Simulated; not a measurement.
Structures of GaAs: which is lowest?

Plane-wave DFT with scalar-relativistic PAW potentials, cutoff 420 eV, Γ-centred meshes chosen by cell and gap, Gaussian smearing with energies taken to zero width. Every cell was relaxed (cell and atoms) in a run of its own, within the symmetry of its start. Functional: PBE.

Relaxed structures (starts from databases or built by putting these elements on another compound's sites):
A. I-4m2, 2 atoms in the computed cell, a = 5.159 Å, c = 2.900 Å; sites (symmetry × multiplicity) Ga -4m2 × 2, As -4m2 × 2; start: database
B. Pmmm, 2 atoms in the computed cell, a = 2.699 Å, b = 2.744 Å, c = 5.449 Å; sites (symmetry × multiplicity) Ga mmm × 1, As mmm × 1; start: database
C. Fm-3m, 2 atoms in the computed cell, a = 5.391 Å; sites (symmetry × multiplicity) Ga m-3m × 4, As m-3m × 4; start: built
D. P4/mmm, 2 atoms in the computed cell, a = 3.180 Å, c = 3.834 Å; sites (symmetry × multiplicity) Ga 4/mmm × 1, As 4/mmm × 1; start: built
E. Cmcm, 4 atoms in the computed cell, a = 3.667 Å, b = 12.519 Å, c = 3.648 Å; sites (symmetry × multiplicity) Ga m2m × 4, As m2m × 4; start: built
F. F-43m, 2 atoms in the computed cell, a = 5.746 Å; sites (symmetry × multiplicity) Ga -43m × 4, As -43m × 4; start: database
G. P6_3mc, 4 atoms in the computed cell, a = 4.049 Å, c = 6.673 Å; sites (symmetry × multiplicity) Ga 3m. × 2, As 3m. × 2; start: database

Rank them by energy. Could pressure change the order?

| structure | group | E − E(lowest) (meV/atom) | V (Å³/atom) | gap on mesh (eV) |
| --- | --- | --- | --- | --- |
| F | F-43m | 0.0 | 23.71 | 0.16 |
| G | P6_3mc | 11.3 | 23.69 | 0.18 |
| C | Fm-3m | 326 | 19.59 | 0.00 |
| A | I-4m2 | 350 | 19.30 | 0.00 |
| E | Cmcm | 381 | 20.93 | 0.00 |
| B | Pmmm | 421 | 20.18 | 0.00 |
| D | P4/mmm | 538 | 19.38 | 0.00 |

F is lowest, 11 meV/atom under G. C is denser by 4.13 Å³/atom, so pressure favours it: ΔE/ΔV, with ΔE in eV and 1 eV/Å³ = 160.2 GPa, gives about 13 GPa for equal enthalpy if both cells were rigid, a rough figure since the two compress differently. Other structures may lie lower than all of these, and vibrations aren't counted.

Timing: 7 timed runs behind this (PBE cell relaxation; inputs of 2 to 4 atoms) needed 6.8 s to 5.2 min of wall time each (median 85 s), on 1 to 4 threads of various AMD EPYC, Arm Neoverse and Intel Xeon processors. Launch command of the longest: `dft run input.yaml --threads 1 --pin off --max-ram 2560MiB --backend cpu --events-out ev --progress --plain --runs-dir out`. The hosts were shared with other jobs. The program was a development build.
